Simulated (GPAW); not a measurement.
# TaMoW (Fmm2) in GPAW: reference runs

Reference runs on TaMoW: the cell as given.

Program: GPAW 26.7.0. These are calculated values, not measurements. Logs are shortened: lines on timing, memory, paths and dates and some standing lists are left out, and cuts for length are marked. The log counts tension as positive stress, the text compression.

## 1. The crystal as given

It takes space group Fmm2 (No. 42, orthorhombic). The conventional cell has a = 3.204 Å, b = 4.572 Å, c = 13.494 Å, α = 90.00°, β = 90.00°, γ = 90.00°. W (site symmetry mm2) has 2 Mo at 2.70 Å and 4 W at 2.79 Å and 2 Ta at 2.80 Å as nearest neighbours. Ta (site symmetry mm2) is surrounded by 2 Mo at 2.78 Å and 4 Ta at 2.79 Å and 2 W at 2.80 Å. Around Mo (site symmetry mm2) lie 2 W at 2.70 Å and 2 Ta at 2.78 Å and 4 Mo at 2.79 Å.

The cell comes from a database or a generator and needn't be the stable form of this composition.

## 2. Single point, PBEsol

The input, run.py:

```python
from ase import Atoms
from ase.dft.bandgap import bandgap
from ase.io import write
from ase.units import Bohr, GPa
from gpaw import GPAW, PW, setup_paths
from gpaw.elf import elf_from_dft_calculation

setup_paths.insert(0, '.')

atoms = Atoms(['W', 'Ta', 'Mo'],
              cell=[[0.0, 2.28605429, 6.74685179],
                    [1.60194805, 0.0, 6.74685179],
                    [1.60194805, 2.28605429, 0.0]],
              scaled_positions=[[0.33609378, 0.33609378, 0.66390622],
                                [0.66630794, 0.66630794, 0.33369206],
                                [0.99759927, 0.99759927, 0.00240073]],
              pbc=True)

calc = GPAW(mode=PW(600),
            xc='PBEsol',
            kpts={'size': (10, 10, 10), 'gamma': True},
            occupations={'name': 'fermi-dirac', 'width': 0.05},
            nbands=38,
            convergence={'density': 1e-05, 'energy': 1e-05},
            maxiter=150,
            txt='gpaw.txt')
atoms.calc = calc
energy = atoms.get_potential_energy()
forces = atoms.get_forces()
stress = atoms.get_stress()
calc.write('gs.gpw')
write('result.traj', atoms)
print(f'Energy: {energy:.6f} eV')
print('Forces (eV/A):')
print(forces.round(4))
print('Stress (GPa):', (stress / GPa).round(3))
print('Fermi level:', round(calc.get_fermi_level(), 4), 'eV')
print(f'Gap: {bandgap(calc)[0]:.4f} eV, direct: {bandgap(calc, direct=True)[0]:.4f} eV')

# fields on the real-space grid
write('density.cube', atoms, data=calc.get_pseudo_density() * Bohr**3)
write('potential.cube', atoms, data=calc.get_electrostatic_potential())
write('elf.cube', atoms, data=elf_from_dft_calculation(calc).data)
```

Potentials or basis: PAW data sets generated in the run's folder for this functional, pw.

The run is started by

```sh
> gpaw-setup -f PBEsol Mo Ta W
> OMP_NUM_THREADS=1 python run.py
```

gpaw.txt:

```text
__  _  _
 | _ |_)|_||  |
 |__||  | ||/\| - 26.7.0

Input parameters:
  mode=PW(ecut=600.0),
  convergence={'density': 1e-05, 'energy': 1e-05},
  kpts=MonkhorstPack(size=(10, 10, 10), gamma=True),
  maxiter=150,
  nbands=38,
  occupations=Occupations(name='fermi-dirac', width=0.05),
  xc=XC(name='PBEsol')

Diagonalizing LCAO Hamiltonian
Converting LCAO to pw mode

       Mo

       Ta

       W

Atoms  # Å, Bohr magnetons
|   | symbol |        x |        y |         z |    initial magnetic moments |
|---|--------|----------|----------|-----------|-----------------------------|
| 0 |      W | 1.601948 | 2.286054 |  4.535150 | ( 0.0000,  0.0000,  0.0000) |
| 1 |     Ta | 1.601948 | 2.286054 |  8.990962 | ( 0.0000,  0.0000,  0.0000) |
| 2 |     Mo | 1.601948 | 2.286054 | 13.461309 | ( 0.0000,  0.0000,  0.0000) |

Unit cell  # Å
| periodic |        x |        y |        z |  lengths |    angles |
|----------|----------|----------|----------|----------|-----------|
|      yes | 0.000000 | 2.286054 | 6.746852 | 7.123626 | 82.381716 |
|      yes | 1.601948 | 0.000000 | 6.746852 | 6.934425 | 74.763218 |
|      yes | 1.601948 | 2.286054 | 0.000000 | 2.791466 | 22.855066 |

Number of symmetries: 4
Symmetry operations  # r_c * U_cc + t_c -> r_c
|   | kind |            matrix            |
|---|------|------------------------------|
| 0 |  σ   |  1, 0, 0,  1, 0,-1,  1,-1, 0 |
| 1 |  E   |  1, 0, 0,  0, 1, 0,  0, 0, 1 |
| 2 |  C2  |  0, 1,-1,  1, 0,-1,  0, 0,-1 |
| 3 |  σ   |  0, 1,-1,  0, 1, 0, -1, 1, 0 |

BZ-sampling:
  Number of BZ points: 1000
  Number of IBZ points: 171

  Monkhorst-Pack size: [10, 10, 10]
  Monkhorst-Pack shift: [0.05, 0.05, 0.05]

K-points  # in reciprocal-cell coordinates
|     |                                coordinates |     weight |
|-----|--------------------------------------------|------------|
|   0 | (  0.00000000,   0.00000000,   0.00000000) | 0.00100000 |
|   1 | (  0.00000000,   0.10000000,   0.10000000) | 0.00200000 |
|   2 | (  0.00000000,   0.20000000,   0.20000000) | 0.00200000 |
|   3 | (  0.00000000,   0.30000000,   0.30000000) | 0.00200000 |
|   4 | (  0.00000000,   0.40000000,   0.40000000) | 0.00200000 |
|   5 | (  0.00000000,   0.50000000,   0.50000000) | 0.00100000 |
|   6 | (  0.10000000,  -0.40000000,   0.50000000) | 0.00200000 |
|   7 | (  0.10000000,   0.00000000,   0.10000000) | 0.00200000 |
|   8 | (  0.10000000,   0.10000000,   0.00000000) | 0.00200000 |
|   9 | (  0.10000000,   0.10000000,   0.10000000) | 0.00800000 |
| ... |                                            |            |
| 170 | (  0.50000000,   0.50000000,   0.50000000) | 0.00400000 |

Plane wave coefficients: 1674
Cutoff: 600.0 eV

Spin-components: 1 (collinear spins)
Bands:           38
Projectors:      18
Spin-degeneracy: 2
Datatype:        complex128

Parallelization:
  kpt:    1
  domain: 1
  band:   1

Density:
  Valence electrons: 41.0
  Components: 1
  Grid points: [42 42 42]
  Charge: 0.0  # |e|

Potential:
  Grid points: [42 42 42]

species:
  W:
    name:    Tungsten
    Z:       74.0
    valence: 14
    core:    60
    charge:  0.0  # [|e|]
    compensation charges:
      type: gauss
      rc: 0.40  # [Å]
      lmax: 2
    cutoffs:
      filter: 2.36  # [Å]
      core: 3.02  # [Å]
    projectors
    | kind |    occ | energy [eV] | rcut [Å] |
    |------|--------|-------------|----------|
    |   5s |  2.000 |     -78.864 |    1.344 |
    |   6s |  2.000 |      -5.730 |    1.344 |
    |   5p |  6.000 |     -43.252 |    1.355 |
    |   6p |  0.000 |      -1.338 |    1.355 |
    |   5d |  4.000 |      -4.526 |    1.228 |
    |    d |        |      22.686 |    1.228 |

    Using partial waves for W as LCAO basis

  Ta:
    name:    Tantalum
    Z:       73.0
    valence: 13
    core:    60
    charge:  0.0  # [|e|]
    compensation charges:
      type: gauss
      rc: 0.42  # [Å]
      lmax: 2
    cutoffs:
      filter: 2.36  # [Å]
      core: 3.45  # [Å]
    projectors
    | kind |    occ | energy [eV] | rcut [Å] |
    |------|--------|-------------|----------|
    |   5s |  2.000 |     -72.818 |    1.365 |
    |   6s |  2.000 |      -5.457 |    1.365 |
    |   5p |  6.000 |     -39.444 |    1.349 |
    |   6p |  0.000 |      -1.369 |    1.349 |
    |   5d |  3.000 |      -3.632 |    1.307 |
    |    d |        |      23.579 |    1.307 |

    Using partial waves for Ta as LCAO basis

  Mo:
    name:    Molybdenum
    Z:       42.0
    valence: 14
    core:    28
    charge:  0.0  # [|e|]
    compensation charges:
      type: gauss
      rc: 0.38  # [Å]
      lmax: 2
    cutoffs:
      filter: 2.16  # [Å]
      core: 1.42  # [Å]
    projectors
    | kind |    occ | energy [eV] | rcut [Å] |
    |------|--------|-------------|----------|
    |   4s |  2.000 |     -64.262 |    1.238 |
    |   5s |  1.000 |      -4.116 |    1.238 |
    |   4p |  6.000 |     -38.461 |    1.296 |
    |   5p |  0.000 |      -1.012 |    1.296 |
    |   4d |  5.000 |      -3.770 |    1.296 |
    |    d |        |      23.442 |    1.296 |

    Using partial waves for Mo as LCAO basis

Reference energy: -972763.622717  # eV

eigensolver:
  PPCG
  Converge bands: occupied
  niter=2

density mixing:
  MSR1-Mixer
  Pratt-step length: 0.05
  Maximum mixing coefficient: 0.75
  Old densities: 10
  SVD Regularization: 0.005
  Good broyden scale: 1.0
  Trust region scale: 1.0
  Backstep threshold: 4.0
  History deletion threshold: 6.0
  Fourier metric: weight=20.0, sigma=0.015

occupation numbers:
  Fermi-Dirac:
    width: 0.0500  # eV

poisson solver:
  ecut: 4800.0  # eV

xc functional:
  name: PBEsol with 2 nearest neighbor stencil

convergence criteria:
- Maximum integral of absolute [dens]ity change: 1e-05 electrons / valence electron
- Maximum [total energy] change in last 3 cyles: 1e-05 eV / valence electron
- Maximum integral of absolute [eigenst]ate change: 4e-08 eV^2 / valence electron
maximum number of iterations: 150

SCF iterations
|iter     | |      energy | eigst |  dens |
|---------|-|-------------|-------|-------|
|iter:   1| |  -37.365974 | +0.20 |       |
|iter:   2| |  -36.560287 | -2.03 | -1.11 |
|iter:   3| |  -35.696574 | -1.86 | -1.17 |
|iter:   4| |  -35.393764 | -1.80 | -1.39 |
|iter:   5| |  -35.357638 | -3.11 | -1.82 |
|iter:   6| |  -35.351948 | -3.78 | -2.03 |
|iter:   7| |  -35.353185 | -3.97 | -2.37 |
|iter:   8| |  -35.353127 | -5.07 | -3.04 |
|iter:   9| |  -35.353131c| -6.94 | -3.95 |
|iter:  10| |  -35.353130c| -7.75c| -4.23 |
|iter:  11| |  -35.353130c| -7.78c| -4.73 |
|iter:  12| |  -35.353130c| -8.29c| -5.38c|

Converged in 12 steps
Energy contributions relative to reference atoms: (reference = -972763.622717)

Energy contributions:
  Kinetic:          -5.315150
  Coulomb:          -2.985788
  Zero:             -0.547138
  External:          0.000000
  Xc:              -26.500145
  Entropy:          -0.009819
  Spinorbit:         0.000000
  ----------------------------
  Free energy:     -35.358040
  Extrapolated:    -35.353130

dipole moment: (0.000001, 0.000002, 50.171886)  # |e|*Ang

Fermi level: 12.908
Eigenvalues  # (at kpt = [0.000, 0.000, 0.000])
| band index |      eig [eV] | occ [0-2] |
|------------|---------------|-----------|
|          0 |       -60.551 |     2.000 |
|        ... |               |           |
|         14 |         8.252 |     2.000 |
|         15 |        10.421 |     2.000 |
|         16 |        11.110 |     2.000 |
|         17 |        12.203 |     2.000 |
|         18 |        12.231 |     2.000 |
|         19 |        12.382 |     2.000 |
[... 8 lines left out ...]
|         28 |        17.360 |     0.000 |
|         29 |        17.607 |     0.000 |
|        ... |               |           |
|         37 |        34.360 |     0.000 |

No gap
No difference between direct/indirect transitions

Forces  # eV/Ang
|       x |        y |        z |
|---------|----------|----------|
| 0.00000 | -0.00000 | -0.01759 |  # W    0
| 0.00000 |  0.00000 |  0.01256 |  # Ta   1
| 0.00000 |  0.00000 |  0.00505 |  # Mo   2

Stress tensor  # eV/Ang^3
|        x |        y |        z |
|----------|----------|----------|
| 0.040267 | 0.000000 | 0.000000 |
| 0.000000 | 0.036294 | 0.000000 |
| 0.000000 | 0.000000 | 0.036329 |

# Writing to gs.gpw (mode='')
```

It took 20 min on 1 thread of Arm Neoverse V1, shared host; peak memory 0.58 GiB.

What came out:

```
Free energy            : -35.3580 eV
Pressure               : -6.0 GPa
Largest force          : 0.018 eV/Å
Band gap on the k mesh : none (metal or under the smearing width)
```

Forces in eV/Å, atoms in the order of the input:
```
W    0.000  0.000 -0.018
Ta   0.000  0.000  0.013
Mo   0.000  0.000  0.005
```

Stress tensor (GPa, compression positive):
```
-6.45  0.00  0.00
 0.00 -5.81  0.00
 0.00  0.00 -5.82
```

Levels at points of the mesh, in eV from the Fermi level:
```tsv
k point	band 18	band 19	band 20	band 21	band 22	band 23	band 24	band 25
(0.00, 0.00, 0.00)	-0.70	-0.68	-0.53	-0.13	-0.08	1.82	1.97	2.44
(0.00, 0.50, 0.50)	-1.43	-1.17	-0.87	0.85	1.41	4.20	5.47	5.66
(0.50, 0.00, 0.50)	-2.70	1.38	1.78	1.82	2.43	2.55	3.21	3.73
(0.50, 0.50, 0.00)	-0.87	-0.45	-0.34	0.01	1.32	1.36	1.68	1.95
(0.50, 0.50, 0.50)	-1.99	-0.75	-0.42	1.54	1.73	2.31	2.69	3.33
```

Caveat: the program warned that so skewed a cell can give wrong results.
